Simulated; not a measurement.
BiO, 2 atoms in the cell. Symmetry: R3m, No. 160, trigonal system. Conventional cell: a = 4.000 Å, b = 4.000 Å, c = 9.367 Å, α = 90.00°, β = 90.00°, γ = 120.00°. Around Bi (site symmetry 3m) lie 4 O at 2.41 to 2.44 Å. O (site symmetry 3m) is surrounded by 4 Bi at 2.41 to 2.44 Å. The cell comes from a database or a generator and needn't be the stable form of this composition.

```yaml
Program: an electronic-structure code
Task: projected density of states
Functional: LDA
Potentials_or_basis: built-in PAW
Cutoff: "420 eV (not typed: the program's choice for these potentials)"
k_mesh: 5 × 5 × 5
Occupations: fermi-dirac, width 0.05 eV
Spin: no spin polarisation
```

Potentials or basis: built-in PAW.

The run is started by

```sh
$ dft run input.yaml --threads 2 --pin off --max-ram 5632MiB --backend cpu --events-out ev --progress --plain --runs-dir out
```

Hardware: 2 threads of Arm Neoverse V1, on a shared host.

How long does it take, and how much memory?

Wall time 2.9 s on 2 threads of Arm Neoverse V1 (shared host), peak memory 0.28 GiB. Counts: scf iterations 7, plane waves 857, k points 19, bands 17.
